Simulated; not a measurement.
# NbRu: stiffness from a series of strains

```yaml
crystal:
  lattice:
    - [3.00000, 0.00000, 0.00000]
    - [0.00000, 3.00000, 0.00000]
    - [0.00000, 0.00000, 3.38000]
  atoms:
    - { symbol: Nb, position: [0.00000, 0.00000, 0.00000] }
    - { symbol: Ru, position: [0.50000, 0.50000, 0.50000] }
```

Atom numbers follow the list: Nb1, Ru2.

The cell is COD entry 1538200, as deposited and not checked against the literature; nothing was relaxed.

Spin polarisation is left out, and whether a magnetic state lies lower isn't shown here.

Level of theory: DFT, PBEsol, all-electron LAPW, scalar-relativistic.

Numerical set-up: a Γ-centred 11×11×10 k mesh, Fermi–Dirac smearing of 0.05 eV, basis error target 0.5 meV/atom, no spin polarisation.

The strain is applied along the Cartesian axes of the cell as listed (the other components stay zero). Fractional coordinates are held (clamped ions).

σ is the change of stress from the unstrained cell, whose pressure is 4.59 GPa (positive in compression); in σ tension is positive, so slopes are stress–strain coefficients at that pressure. In a metal the k mesh adds noise.

Only quantities that a quadratic follows smoothly over the whole series are listed; rougher ones are left out.

```
εxx = εyy  σzz (GPa)  σxx (GPa)
  -0.0200     -10.93     -12.65
  -0.0100      -5.36      -5.95
   0.0000       0.00       0.00
   0.0200       9.62      10.15
```

(1) Fit the series and read off the stiffness at zero strain.

(2) One run, at εxx = εyy = 0.0100, is withheld. Predict its row.

Results:

(1) Least-squares fits y = p0 + p1 x + p2 x² to the rows give σzz (GPa): p1 = 514, p2 = -1600; σxx (GPa): p1 = 570, p2 = -3200. So C13 + C23 = 514 GPa and C11 + C12 = 570 GPa, for these axes.

(2) The fits give 4.96, 5.40; the run gave 5.06, 5.30.

Timing: 5 timed runs behind this (inputs of 2 atoms) took 34 to 47 s of wall time each (median 44 s), on one thread of Arm Neoverse V2 or Intel Xeon 6975P-C (Granite Rapids). Launch command: `dft run input.yaml --threads 1 --pin off --max-ram 3072MiB --backend cpu --events-out ev --progress --plain --runs-dir out`. The hosts were shared, and the program was a development build.
